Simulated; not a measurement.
Space group P6_3mc (No. 186). a = 4.207 Å, b = 4.207 Å, c = 6.902 Å, α = 90.00°, β = 90.00°, γ = 120.00°
```
atom site symmetry x y z
  In    2b       3m.  0.6667  0.3333  0.5001
   P    2b       3m.  0.6667  0.3333  0.8749
```

Equation of state of this InP structure (not necessarily the ground state), with shape and atoms relaxed at each volume where symmetry leaves them free. Level of theory: DFT PBE, scalar-relativistic, plane waves, PAW.

Plane waves to 420 eV, a k mesh through Γ of 12×12×6 on the computed 4-atom cell and Gaussian smearing (0.02 eV); no spin polarisation.

```json
{"V (Å³/atom)": "23.280", "E − E(largest V) (meV/atom)": "48.52", "P (GPa)": "10.17", "gap on mesh (eV)": "1.20"}
{"V (Å³/atom)": "24.073", "E − E(largest V) (meV/atom)": "6.36", "P (GPa)": "6.95", "gap on mesh (eV)": "1.02"}
{"V (Å³/atom)": "24.867", "E − E(largest V) (meV/atom)": "-21.12", "P (GPa)": "4.22", "gap on mesh (eV)": "0.84"}
{"V (Å³/atom)": "25.661", "E − E(largest V) (meV/atom)": "-36.19", "P (GPa)": "1.93", "gap on mesh (eV)": "0.67"}
{"V (Å³/atom)": "26.454", "E − E(largest V) (meV/atom)": "-40.82", "P (GPa)": "-0.01", "gap on mesh (eV)": "0.50"}
{"V (Å³/atom)": "27.248", "E − E(largest V) (meV/atom)": "-36.62", "P (GPa)": "-1.64", "gap on mesh (eV)": "0.34"}
{"V (Å³/atom)": "28.042", "E − E(largest V) (meV/atom)": "-25.00", "P (GPa)": "-3.01", "gap on mesh (eV)": "0.19"}
{"V (Å³/atom)": "29.100", "E − E(largest V) (meV/atom)": "0.00", "P (GPa)": "-4.49", "gap on mesh (eV)": "0.00"}
```

Q: Fit a third-order Birch–Murnaghan equation to E(V).

A: V0 = 26.45 Å³/atom, B0 = 59 GPa, B0' = 4.7.

This wurtzite form isn't the usual stable structure of the compound.

Wall times with 4 atoms in the input, where recorded: PBE fixed-volume relaxation (7 runs), 17 to 28 s each on one thread of AMD EPYC 9R14 (Zen 4); PBE cell relaxation, 41 s on one thread of Intel Xeon Platinum 8488C (Sapphire Rapids). Launch command: `dft run input.yaml --threads 1 --pin off --max-ram 2560MiB --backend cpu --events-out ev --progress --plain --runs-dir out`. The times give a sense of scale, and aren't a controlled comparison. The hosts were shared, and the program was a development build.
